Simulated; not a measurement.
NaHF2 (started from an entry of an open crystallographic database) with hydrogen sites as listed, relaxed with r2SCAN+rVV10: 4 runs, each a calculation of independent-particle optics. It is trigonal, R-3m (No. 166); a = 3.395 Å, c = 13.708 Å in the conventional setting, 11.41 Å³ an atom. Na is surrounded by 6 F at 2.27 Å; H is surrounded by 2 F at 1.13 Å; F is surrounded by 1 H at 1.13 Å and 3 Na at 2.27 Å. Spin-unpolarised throughout; all numbers are computed.

```xyz
4
Lattice="1.6977 0.9802 4.5692 -1.6977 0.9802 4.5692 0.0000 -1.9604 4.5692" Properties=species:S:1:pos:R:3 pbc="T T T"
Na    0.0000    0.0000    0.0000
H     0.0000    0.0000    6.8539
F     0.0000    0.0000    5.7194
F     0.0000    0.0000    7.9883
```

On meshes this coarse, single peaks can be features of the mesh. No local fields, no excitons; the zone sum runs over the cells of the mesh, and ε∞ includes the bands left out of the spectrum. Up to four peaks are listed, those above 15 % of the tallest and inside the complete range; the four can differ from row to row. Rows marked drawn have settings drawn at random (some not listed).

| functional | k mesh | broadening (eV) | scissors (eV) | range (eV) | settings | direct gap on the mesh before scissors (eV) | ε∞ xx | ε∞ yy | ε∞ zz | complete up to (eV) | tallest peaks of mean ε₂ (eV) |
| --- | --- | --- | --- | --- | --- | --- | --- | --- | --- | --- | --- |
| PBE | 6×6×6 | 0.1 | 0.00 | 0–24 | chosen | 7.31 | 1.73 | 1.73 | 1.94 | 24.0 | 14.90 17.60 17.85 20.85 |
| r2SCAN | 6×6×6 | 0.1 | 0.00 | 0–24 | chosen | 7.97 | 1.66 | 1.66 | 1.86 | 24.0 | 15.30 18.55 19.00 22.20 |
| PBE | 6×6×6 | 0.1 | 2.01 (to HSE06) | 0–24 | chosen | 7.31 | 1.65 | 1.65 | 1.84 | 24.0 | 16.90 19.60 19.85 22.85 |
| PBE | 6×6×6 | 0.03 | 2.50 | 0.5–30 | drawn | 7.31 | 1.63 | 1.63 | 1.81 | 30.0 | 17.40 20.00 20.40 23.40 |

The fundamental gap is indirect (7.14 eV with PBE on 6×6×6); the table holds the direct one.

Timing: 4 timed runs behind this (inputs of 4 atoms) needed 7.3 to 12 s of wall time each, on 4 threads of Arm Neoverse V2. Launch command: `dft run input.yaml --threads 4 --pin off --max-ram 3686MiB --backend cpu --events-out ev --progress --plain --runs-dir out`. The hosts were shared with other jobs. The program was a development build.
